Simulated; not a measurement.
Input and command of a calculation (plane waves; scalar-relativistic PAW potentials unless the input names others):

```yaml
crystal:
  lattice:
    - [0.0, 2.9991347352, 3.3903262224]
    - [2.9991347352, 0.0, 3.3903262224]
    - [2.9991347352, 2.9991347352, 0.0]
  atoms:
    - { symbol: In, position: [0.0, 0.0, 0.0] }
    - { symbol: Sb, position: [0.75, 0.75, 0.75] }
basis:
  ecutwfc: "400 K"
kpoints:
  mp_grid: { grid: [16, 16, 16] }
hamiltonian:
  xc: pbesol
scf:
  occupations: { method: gaussian, width: 0.15 }
  max_iter: 80
output:
  forces: true
  eigenvalues: true
  stress: true
```

```bash
dft run input.yaml --threads 2 --pin off --max-ram 5120MiB --backend cpu --events-out ev --progress --plain --runs-dir out
```

**Question.** Will this input run?

**Answer.** The program refuses it, because of a cutoff in the wrong unit (basis.ecutwfc: 420 → "400 K"). With the sound run's settings it is accepted.

Abridged log:
```
Error: inconsistent input (basis.ecutwfc, kpoints): the smallest per-k basis holds n_pw = 0 plane waves (k-point 1, counted from 0 among those solved) but the deck needs at least 15 band(s) per channel, and no run solves more bands than the smallest per-k basis has plane waves; raise basis.ecutwfc until the smallest per-k basis, which caps the automatic band count, holds at least 15 plane waves
```

Cost: 1 run of about 0.0053 core-minutes, on AMD EPYC 7R43 (Zen 3) (shared hosts).